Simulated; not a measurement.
Write the native input for the program that does the following.

```
Task                : single point
Functional          : PBE
Potentials or basis : built-in PAW
Cutoff              : 420 eV (not typed: the program's choice for these potentials)
k mesh              : 7 × 7 × 7
Occupations         : gaussian, width 0.023 eV
Spin                : no spin polarisation
```

ScGa3:

```
Ga Sc
1.0
     4.09500    0.00000    0.00000
     0.00000    4.09500    0.00000
     0.00000    0.00000    4.09500
Ga Sc
3 1
Direct
  0.50000 0.50000 0.00000
  0.50000 0.00000 0.50000
  0.00000 0.50000 0.50000
  0.00000 0.00000 0.00000
```

One way to write it, as run:

input.yaml

```yaml
crystal:
  lattice:
    - [4.095, 0.0, 0.0]
    - [0.0, 4.095, 0.0]
    - [0.0, 0.0, 4.095]
  atoms:
    - { symbol: Ga, position: [0.5, 0.5, 0.0] }
    - { symbol: Ga, position: [0.5, 0.0, 0.5] }
    - { symbol: Ga, position: [0.0, 0.5, 0.5] }
    - { symbol: Sc, position: [0.0, 0.0, 0.0] }
hamiltonian:
  xc: pbe
  pseudopotentials: { kind: paw }
kpoints:
  mp_grid: { grid: [7, 7, 7] }
scf:
  occupations: { method: gaussian, width: 0.023 }
output:
  forces: true
  stress: true
  eigenvalues: true
```

Potentials or basis: built-in PAW.

Run with:

```sh
$ dft run input.yaml --threads 2 --pin off --max-ram 5632MiB --backend cpu --events-out ev --progress --plain --runs-dir out
```

It gave:

| Quantity | Value |
| --- | --- |
| Pressure | 1.2 GPa |
| Band gap on the k mesh | none (metal or under the smearing width) |

Run time: 0.94 s on 2 threads of Intel(R) Xeon(R) Platinum 8488C (Sapphire Rapids) (shared host), peak memory 0.42 GiB.
